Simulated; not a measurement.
**Calculated O-17 NMR of the central transition for Mg₃H₂S₂O₁₀**

Cell: a Materials Project structure (computed, not necessarily an observed phase), atoms as given.

```cif
data_Mg3H2S2O10
_symmetry_space_group_name_H-M 'C2/m'
_symmetry_Int_Tables_number 12
_cell_length_a 13.9204
_cell_length_b 5.5667
_cell_length_c 5.1628
_cell_angle_alpha 90.000
_cell_angle_beta 111.519
_cell_angle_gamma 90.000
loop_
_atom_site_label
_atom_site_type_symbol
_atom_site_symmetry_multiplicity
_atom_site_Wyckoff_symbol
_atom_site_fract_x
_atom_site_fract_y
_atom_site_fract_z
Mg1 Mg 2 b 0.5000 0.0000 0.0000
Mg2 Mg 4 f 0.2500 0.7500 0.5000
H H 4 i 0.3966 0.0000 0.4806
S S 4 i 0.1229 0.0000 0.8802
O8 O 4 i 0.3681 0.0000 0.6275
O10 O 4 i 0.1935 0.0000 0.1822
O11 O 8 j 0.4384 0.7219 0.1790
O13 O 4 i 0.1899 0.0000 0.7095
```

One atom of each set is listed; the run and its k-mesh use a cell of 17 atoms with edges of 7.50, 7.50, 5.16 Å.

Level of theory: DFT, PBE, plane waves and PAW, scalar-relativistic, 420 eV cutoff, Γ-centred 4×4×4 k-points, Fermi–Dirac smearing 0.02 eV.

O-17 has I = 5/2 and Q = -25.58 mb (Pyykkö 2018); at 35.2 T its Larmor frequency is ν₀ = 203.3 MHz. Only the quadrupole interaction is simulated: positions count from each site's isotropic chemical shift, and J coupling is left out, as are shift anisotropy and dipolar coupling, which fast spinning averages.

Q: Simulate the second-order pattern (fast magic-angle spinning, Gaussian broadening 0.2 kHz) of site O13 (1 S at 1.50 Å, 2 Mg at 2.11 Å).

A: The calculation gives C_Q = -8.89 MHz and η = 0.15, so ν_Q = 1.33 MHz and the centre of gravity lies at -11.6 ppm (-2.35 kHz).

| offset (kHz) | height |
| --- | --- |
| -6.069 | 0 |
| -5.819 | 4 |
| -5.569 | 7 |
| -5.319 | 7 |
| -5.068 | 7 |
| -4.818 | 7 |
| -4.568 | 8 |
| -4.318 | 8 |
| -4.067 | 11 |
| -3.817 | 42 |
| -3.567 | 77 |
| -3.317 | 76 |
| -3.067 | 57 |
| -2.816 | 51 |
| -2.566 | 49 |
| -2.316 | 49 |
| -2.066 | 50 |
| -1.815 | 54 |
| -1.565 | 60 |
| -1.315 | 78 |
| -1.065 | 100 |
| -0.814 | 72 |
| -0.564 | 24 |
| -0.314 | 0 |

At O13 V_zz points along its shortest bond, to S (within 1°).

The largest force is 0.3 eV/Å, so the atoms aren't at the calculated equilibrium and relaxing them would move these values.

Run time: the run behind this (17 atoms in its input) took 32 s of wall time on one thread of Arm Neoverse V1. Command: `dft run input.yaml --threads 1 --pin off --max-ram 2560MiB --backend cpu --events-out ev --progress --plain --runs-dir out`. The host was shared, and the program was a development build.
